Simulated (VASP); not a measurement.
# GeSe (Pnma) in VASP: notebook

The runs below take GeSe through relaxation of cell and atoms, single point, with PBE.

Program: VASP 6.6.1. These are calculated values, not measurements. Logs are shortened: lines on timing, memory, paths and dates and some standing lists are left out, and cuts for length are marked.

### Step 1. The structure

Symmetry: Pnma, No. 62, orthorhombic system. Conventional cell: a = 10.790 Å, b = 3.820 Å, c = 4.380 Å, α = 90.00°, β = 90.00°, γ = 90.00°. Around Se (site symmetry m) lie 3 Ge at 2.54 to 2.58 Å. Around Ge (site symmetry m) lie 3 Se at 2.54 to 2.58 Å.

### Step 2. Relaxation of cell and atoms, PBE

INCAR

```
SYSTEM = GeSe
PREC     = Accurate       ! precision mode
ENCUT    = 580            ! plane-wave cutoff, eV
EDIFF    = 1E-6           ! SCF threshold, eV
ISMEAR   = -1             ! smearing method
SIGMA    = 0.05           ! smearing width, eV
LREAL    = .False.        ! projectors in reciprocal space
LASPH    = .True.         ! aspherical terms in the spheres
NELM     = 60             ! most SCF steps
ALGO     = Normal         ! electronic algorithm
ISIF     = 3              ! what is computed and relaxed
LWAVE    = .False.        ! write WAVECAR
LCHARG   = .False.        ! write CHGCAR
GGA      = PE             ! functional
IBRION   = 2              ! ionic algorithm
NSW      = 40             ! ionic steps
EDIFFG   = -0.01          ! ionic threshold
```

KPOINTS

```
Automatic mesh
0
Gamma
  3 7 6
  0 0 0
```

POSCAR

```
GeSe
1.0
   10.7900000000      0.0000000000      0.0000000000
    0.0000000000      3.8200000000      0.0000000000
    0.0000000000      0.0000000000      4.3800000000
Se Ge
4 4
Direct
    0.1480000000      0.2500000000      0.5030000000
    0.6480000000      0.2500000000      0.9970000000
    0.3520000000      0.7500000000      0.0030000000
    0.8520000000      0.7500000000      0.4970000000
    0.8790000000      0.2500000000      0.1060000000
    0.3790000000      0.2500000000      0.3940000000
    0.6210000000      0.7500000000      0.6060000000
    0.1210000000      0.7500000000      0.8940000000
```

Potentials or basis: VASP PAW PBE potentials, release 54 (Se, Ge).

The run is started by

```
$ cat potpaw_PBE.54/Se/POTCAR potpaw_PBE.54/Ge/POTCAR > POTCAR
$ mpirun -np 1 vasp_std > vasp.out
```

OUTCAR:

```text
SYSTEM = GeSe
   PREC = Accurate
   ENCUT = 580
   EDIFF = 1E-6
   ISMEAR = -1
   LREAL = .False.
   LASPH = .True.
   NELM = 60
   ISIF = 3
   GGA = PE
   IBRION = 2
   NSW = 40
   EDIFFG = -0.01

 ion  position               nearest neighbor table
   1  0.148  0.250  0.503-   6 2.54   8 2.58   8 2.58
   2  0.648  0.250  0.997-   5 2.54   7 2.58   7 2.58
   3  0.352  0.750  0.003-   8 2.54   6 2.58   6 2.58
   4  0.852  0.750  0.497-   7 2.54   5 2.58   5 2.58
   5  0.879  0.250  0.106-   2 2.54   4 2.58   4 2.58
   6  0.379  0.250  0.394-   1 2.54   3 2.58   3 2.58
   7  0.621  0.750  0.606-   4 2.54   2 2.58   2 2.58
   8  0.121  0.750  0.894-   3 2.54   1 2.58   1 2.58

  LATTYP: Found a simple orthorhombic cell.
 ALAT       =     3.8200000000
 B/A-ratio  =     1.1465968586
 C/A-ratio  =     2.8246073298

  Lattice vectors:

 A1 = (   0.0000000000,   3.8200000000,   0.0000000000)
 A2 = (   0.0000000000,   0.0000000000,   4.3800000000)
 A3 = (  10.7900000000,   0.0000000000,   0.0000000000)

Analysis of symmetry for initial positions (statically):
=====================================================================
 Subroutine PRICEL returns:
 Original cell was already a primitive cell.

 Routine SETGRP: Setting up the symmetry group for a
 simple orthorhombic supercell.

 Subroutine GETGRP returns: Found  8 space group operations
 (whereof  2 operations were pure point group operations)
 out of a pool of  8 trial point group operations.

The static configuration has the point symmetry S_2 .
 The point group associated with its full space group is D_2h.

Analysis of symmetry for dynamics (positions and initial velocities):
=====================================================================
 Subroutine PRICEL returns:
 Original cell was already a primitive cell.

 Routine SETGRP: Setting up the symmetry group for a
 simple orthorhombic supercell.

 Subroutine GETGRP returns: Found  8 space group operations
 (whereof  2 operations were pure point group operations)
 out of a pool of  8 trial point group operations.

The dynamic configuration has the point symmetry S_2 .
 The point group associated with its full space group is D_2h.

 Subroutine INISYM returns: Found  8 space group operations
 (whereof  2 operations are pure point group operations),
 and found     1 'primitive' translations

[... 127 lines left out ...]
  volume/ion in A,a.u.               =      22.57       152.29
  Fermi-wavevector in a.u.,A,eV,Ry     =   0.990623  1.872007 13.351866  0.981334
  Thomas-Fermi vector in A             =   2.122307
   LORBIT       =      0    0 simple, 1 ext, 2 COOP (PROOUT), +10 PAW based schemes
   GGA     = PE    functional components
   LHFCALC =     F    Hartree Fock is set to
   AEXX    =    0.0000 exact exchange contribution
   IVDW    =     0    specifies the selected vdW correction
   LEPSILON=     F    determine dielectric tensor
   LRPA    =     F    only Hartree local field effects (RPA)
 conjugate gradient relaxation of ions
 non-spin polarized calculation
  energy-cutoff  :      580.00
  volume of cell :      180.53
 maximum number of plane-waves:      5762
 NGX is ok and might be reduce to    90
   NGX = 43   NGY = 15   NGZ = 17

--------------------------------------- Ionic step        1  -------------------------------------------

 number of electron      40.0000000 magnetization

 Free energy of the ion-electron system (eV)
  ---------------------------------------------------
  ext. energy  EPLUGINS =         0.00000000
  ---------------------------------------------------
  free energy    TOTEN  =       -33.70895171 eV

  energy without entropy =      -33.70891014  energy(sigma->0) =      -33.70893092

------------------------ aborting loop because EDIFF is reached ----------------------------------------

  FORCE on cell =-STRESS in cart. coord.  units (eV):
  Direction    XX          YY          ZZ          XY          YZ          ZX
  --------------------------------------------------------------------------------------
  -------------------------------------------------------------------------------------
  Total        4.7713286      3.9642615      3.2473291      0.0000000     -0.0000000      0.0000000
  in kB       42.3439134     35.1814684     28.8189381      0.0000000     -0.0000000      0.0000000
  external PRESSURE =      35.4481067 kB  Pullay stress =       0.0000000 kB
[... 107 lines left out ...]
  FREE ENERGIE OF THE ION-ELECTRON SYSTEM (eV)
  ---------------------------------------------------
  free  energy   TOTEN  =       -33.8178574252 eV

  energy  without entropy=      -33.8178197786  energy(sigma->0) =      -33.81783860

[... ionic steps 4 to 26 ...]

--------------------------------------- Ionic step       27  -------------------------------------------

 number of electron      40.0000003 magnetization

------------------------ aborting loop because EDIFF is reached ----------------------------------------
[... 79 lines left out ...]
--------------------------------------- Ionic step       29  -------------------------------------------

 number of electron      40.0000003 magnetization

 Free energy of the ion-electron system (eV)
  ---------------------------------------------------
  ext. energy  EPLUGINS =         0.00000000
  ---------------------------------------------------
  free energy    TOTEN  =       -33.84668415 eV

  energy without entropy =      -33.84667346  energy(sigma->0) =      -33.84667880

 E-fermi :   3.5047     XC(G=0):  -9.2292

 val. band max:        3.0970982584   @ k =   0.0000   0.0000   0.3333
 cond. band min:       3.9067714740   @ k =   0.0000   0.0000   0.0000
 fundamental gap:      0.8096732156
 Fermi energy:         3.5046726036

 k-point     1 :       0.0000    0.0000    0.0000
  band No.  band energies     occupation
      1     -11.0346      2.00000
      2     -10.7434      2.00000
      3      -9.7657      2.00000
      4      -9.3242      2.00000
      5      -4.7688      2.00000
      6      -4.2857      2.00000
[... 661 lines left out ...]
     24       6.3757      0.00000
     25       6.4790      0.00000

 [... further k-points ...]

------------------------ aborting loop because EDIFF is reached ----------------------------------------

  FORCE on cell =-STRESS in cart. coord.  units (eV):
  Direction    XX          YY          ZZ          XY          YZ          ZX
  --------------------------------------------------------------------------------------
  -------------------------------------------------------------------------------------
  Total       -0.0186990      0.0610479      0.0406258      0.0000000      0.0000000      0.0000000
  in kB       -0.1522486      0.4970581      0.3307794      0.0000000      0.0000000      0.0000000
  external PRESSURE =       0.2251963 kB  Pullay stress =       0.0000000 kB
[... 23 lines left out ...]
  FREE ENERGIE OF THE ION-ELECTRON SYSTEM (eV)
  ---------------------------------------------------
  free  energy   TOTEN  =       -33.8466841514 eV

  energy  without entropy=      -33.8466734553  energy(sigma->0) =      -33.84667880

 reached required accuracy - stopping structural energy minimisation
```

OSZICAR:

```text
N       E                     dE             d eps       ncg     rms          rms(c)
DAV:   1     0.206496469507E+03    0.20650E+03   -0.17154E+04  1600   0.146E+03
DAV:   2    -0.138517330560E+02   -0.22035E+03   -0.21633E+03  2036   0.204E+02
DAV:   3    -0.336650698923E+02   -0.19813E+02   -0.19636E+02  2011   0.644E+01
DAV:   4    -0.340454106929E+02   -0.38034E+00   -0.37947E+00  2016   0.966E+00
[... 212 lines left out ...]
DAV:   1    -0.338468030188E+02   -0.20783E-03   -0.27700E-02  1600   0.779E-01    0.824E-02
DAV:   2    -0.338467311364E+02    0.71882E-04   -0.16882E-03  2111   0.183E-01    0.406E-02
DAV:   3    -0.338466954357E+02    0.35701E-04   -0.10533E-04  1870   0.462E-02    0.214E-02
DAV:   4    -0.338466850918E+02    0.10344E-04   -0.15289E-05  2087   0.186E-02    0.877E-03
DAV:   5    -0.338466841514E+02    0.94042E-06   -0.58089E-06  1775   0.107E-02
  29 F= -.33846684E+02 E0= -.33846679E+02  d E =-.154460E-03
```

Wall time 22 min (1 thread of Intel Xeon Platinum 8488C (Sapphire Rapids), shared host); peak memory 0.41 GiB.

Results:

```yaml
Free_energy: -33.8467 eV
Relaxed_volume: 24.60 Å³/atom
Relaxed_cell: a = 11.237 Å, b = 3.896 Å, c = 4.495 Å, α = 90.00°, β = 90.00°, γ = 90.00°
Space_group_after_relaxing_to_0.05_Å: Pnma (No. 62)
Energy_gained_by_relaxing: 17.2 meV/atom
Ionic_steps: 29
Pressure_after_relaxing: 0.0 GPa
Largest_force_after_relaxing: 0.008 eV/Å
Band_gap_on_the_k_mesh: 0.81 eV, indirect (least direct gap 0.94 eV)
```

Forces on the atoms (eV/Å):
```
Se  -0.005  0.000 -0.006
Se  -0.005  0.000  0.006
Se   0.005  0.000 -0.006
Se   0.005  0.000  0.006
Ge   0.003  0.000  0.001
Ge   0.003  0.000 -0.001
Ge  -0.003  0.000  0.001
Ge  -0.003  0.000 -0.001
```

The path:
```tsv
step	energy change (eV)	largest force (eV/Å)	pressure (GPa)	volume (Å³)
1	0.0000	0.2976	3.54	180.53
2	-0.0891	0.3444	-1.15	193.89
3	-0.1089	0.1810	0.12	189.68
4	-0.1165	0.1429	0.11	190.48
5	-0.1251	0.0719	0.10	192.40
6	-0.1253	0.0684	0.10	192.68
7	-0.1289	0.0482	0.00	193.73
8	-0.1309	0.0385	-0.13	195.19
9	-0.1335	0.0257	-0.05	195.46
10	-0.1356	0.0245	0.08	195.88
11	-0.1358	0.0285	0.13	196.06
12	-0.1361	0.0165	-0.04	196.77
13	-0.1361	0.0134	-0.02	196.66
14	-0.1361	0.0138	-0.01	196.62
15	-0.1361	0.0136	0.00	196.64
16	-0.1362	0.0117	-0.01	196.67
17	-0.1364	0.0112	-0.03	196.78
18	-0.1365	0.0186	-0.07	197.00
19	-0.1365	0.0186	-0.06	197.00
20	-0.1366	0.0189	-0.06	197.00
21	-0.1367	0.0197	-0.05	197.00
22	-0.1369	0.0214	-0.03	196.99
23	-0.1372	0.0257	0.01	196.98
24	-0.1372	0.0369	0.09	196.95
25	-0.1373	0.0304	0.04	196.97
26	-0.1375	0.0190	0.00	197.07
27	-0.1376	0.0116	-0.04	197.16
28	-0.1376	0.0108	-0.03	197.06
29	-0.1377	0.0079	0.02	196.78
```

Final structure:
```yaml
crystal:
  lattice:
    - [11.23732, 0.00000, 0.00000]
    - [0.00000, 3.89610, 0.00000]
    - [0.00000, 0.00000, 4.49450]
  atoms:
    - { symbol: Se, position: [0.14692, 0.25000, 0.49968] }
    - { symbol: Se, position: [0.64692, 0.25000, 0.00032] }
    - { symbol: Se, position: [0.35308, 0.75000, 0.99968] }
    - { symbol: Se, position: [0.85308, 0.75000, 0.50032] }
    - { symbol: Ge, position: [0.87261, 0.25000, 0.11558] }
    - { symbol: Ge, position: [0.37261, 0.25000, 0.38442] }
    - { symbol: Ge, position: [0.62739, 0.75000, 0.61558] }
    - { symbol: Ge, position: [0.12739, 0.75000, 0.88442] }
```

Caveat: an odd mesh through Γ misses points on the zone boundary, where band edges often lie; this functional lacks dispersion, which binds the layers, so the pressure and a relaxed spacing across them are unreliable. PBE usually gives volumes a little too large and moduli too small.

[end of part 1 of 2]
